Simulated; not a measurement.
# MnI2: density of states with PBEsol+U

The system is MnI2.

```
I Mn
1.0
     4.16000    0.00000    0.00000
    -2.08000    3.60267    0.00000
     0.00000    0.00000    6.82000
I Mn
2 1
Cartesian
  2.0800 1.2009 5.1150
  0.0000 2.4018 1.7050
  0.0000 0.0000 0.0000
```

- Program: an electronic-structure code
- Task: density of states
- Functional: PBEsol
- Potentials or basis: all-electron LAPW, scalar-relativistic
- Cutoff: 190 eV (chosen from the basis error)
- Basis error allowed: 0.002 eV/atom
- k mesh: 7 × 7 × 4
- Occupations: fermi-dirac, width 0.05 eV
- Spin: collinear spin, ferromagnetic start
- Starting moments: [0.0, 0.0, 4.0] μB
- Hubbard terms: Mn d U = 4 eV

- Pressure: -1.1 GPa
- Largest force: 0.310 eV/Å
- Band gap on the k mesh: 2.70 eV, indirect (least direct gap 2.86 eV)
- Net moment: 5.00 μB per cell
- Absolute moment: 5.00 μB per cell
- Site moments: I +0.05; Mn +4.74 μB

Forces on the atoms (eV/Å):
```
I    0.000  0.000  0.310
I    0.000  0.000 -0.310
Mn   0.000  0.000  0.000
```

Stress tensor (GPa, compression positive):
```
-1.03  0.00  0.00
 0.00 -1.03  0.00
 0.00  0.00 -1.17
```

Levels at points of the mesh, in eV from the valence-band top:
Spin up:
```tsv
k point	band 32	band 33	band 34	band 35	band 36	band 37	band 38	band 39
(0.00, 0.00, 0.00)	-0.49	-0.41	-0.16	-0.16	2.82	4.17	6.23	6.23
(0.00, 0.00, -0.50)	-0.62	-0.62	0.00	0.00	4.10	4.25	6.02	6.02
```
Spin down:
```
            k point  band 27  band 28  band 29  band 30  band 31  band 32  band 33  band 34
 (0.00, 0.00, 0.00)    -1.14    -0.39    -0.39    -0.33     3.13     3.13     3.13     3.59
(0.00, 0.00, -0.50)    -1.03    -1.03    -0.53    -0.53     3.12     3.13     3.13     3.68
```

States per cell in windows of 1 eV (zero at the valence-band top; states under -8 eV left out):
```tsv
from (eV)	up	down
-8.0	0.00	0.00
-7.0	0.00	0.00
-6.0	2.44	0.00
-5.0	2.56	0.00
-4.0	1.29	1.38
-3.0	1.15	1.23
-2.0	1.43	2.81
-1.0	2.13	0.58
0.0	0.00	0.00
1.0	0.00	0.00
2.0	0.04	0.30
3.0	0.94	4.71
4.0	0.26	0.98
5.0	1.14	0.87
6.0	1.94	1.23
7.0	1.02	1.90
```

Wall time 14 s on 4 threads of Intel(R) Xeon(R) Platinum 8259CL CPU @ 2.50GHz (Skylake/Cascade Lake) (shared host), peak memory 0.6 GiB.

Caveat: the magnetic state may not be the lowest; U is the effective U less J, on atomic orbitals that reach past the spheres; spin-orbit coupling is left out, which moves the levels of the heavy elements; an odd mesh through Γ misses points on the zone boundary, where band edges often lie; the cell's inner coordinates are idealised or old, which leaves forces on the atoms; this functional lacks dispersion, which binds the layers, so the pressure and a relaxed spacing across them are unreliable; the density of states is complete only up to the lowest level of the last band computed. The state reached can hang on the start; a lower one may exist.
